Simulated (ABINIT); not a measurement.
Crystal: SbAs.

```
CELL_PARAMETERS angstrom
2.03271 1.17359 3.71659
-2.03271 1.17359 3.71659
0.00000 -2.34718 3.71659
ATOMIC_POSITIONS crystal
Sb 0.77090 0.77090 0.77090
As 0.22910 0.22910 0.22910
```

The cell is a database's computed one.

Base run:

| Item | Value |
| --- | --- |
| Program | ABINIT 10.8.3 (patched build) |
| Functional | PBE |
| Potentials or basis | JTH PAW PBE v2.0 sp |
| Cutoff | 544 eV |
| k mesh | 8 × 8 × 8 |
| Occupations | fermi-dirac, width 0.05 eV |
| Spin | no spin polarisation |

Its results: band gap on the k mesh none (metal or under the smearing width); pressure 1.4 GPa; largest force 0.219 eV/Å.

The run is repeated on the same cell with these changes: functional from PBE to PBEsol. What comes out?

Band gap on the k mesh none (metal or under the smearing width); pressure -1.4 GPa; largest force 0.166 eV/Å.

PBEsol binds more tightly than PBE, so the same cell stands under less pressure.

Caveats: spin-orbit coupling is left out, which moves the levels of the heavy elements; this set keeps more shells in the core, which shifts pressures and gaps; the PAW data sets were made with another functional, which shifts forces and pressure a little (some runs).

Wall times with 2 atoms in the input: PBE band structure, 30 s; PBEsol band structure, 32 s. They ran on one thread of Arm Neoverse V2. Launch command: `abinit run.abi > log 2>&1`. This isn't a like-for-like benchmark. The hosts were shared, so the times are rough.
